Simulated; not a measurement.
## How far is PAW off for Sr?

```
CELL_PARAMETERS angstrom
4.31000 0.00000 0.00000
-2.15500 3.73257 0.00000
0.00000 0.00000 7.05000
ATOMIC_POSITIONS crystal
Sr 0.33333 0.66667 0.25000
Sr 0.66667 0.33333 0.75000
```

Atoms are numbered in the order listed.

Conventional cell: a = 4.310 Å, b = 4.310 Å, c = 7.050 Å, α = 90.00°, β = 90.00°, γ = 120.00°. Around Sr (atom 1) lie 12 Sr at 4.31 Å.

The cell comes from COD entry 1540836, which wasn't checked; take it as a given geometry.

Methods: DFT, r2SCAN, PAW with the program's default frozen-core files, scalar-relativistic; DFT, r2SCAN, all-electron LAPW, scalar-relativistic.

For PAW: a Γ-centred 9×9×5 k mesh, Fermi–Dirac smearing of 0.03 eV, cutoff 500 eV, no spin polarisation; the PAW files were made with PBE, and the program remakes their frozen cores for this functional. LAPW targets a basis error of 0.25 meV/atom. The runs share mesh, smearing and spin set-up. Plane-wave (PAW) pressures include the program's estimate of the Pulay term.

Stress and pressure are positive in compression.

Levels count from the Fermi level.

```tsv
quantity	PAW	LAPW
pressure (GPa)	0.13	0.13
stress xx (GPa)	0.03	0.03
stress zz (GPa)	0.33	0.33
highest filled level at Γ (eV)	-0.113	-0.113
lowest empty level at Γ (eV)	2.599	2.599
highest filled level at L (eV)	-0.759	-0.758
lowest empty level at L (eV)	0.151	0.151
```

Time and hardware: of two timed runs behind this (inputs of 2 atoms), the shorter took 3.4 s of wall time and the longer 4 s, on one thread (processor not recorded). The program was a development build.
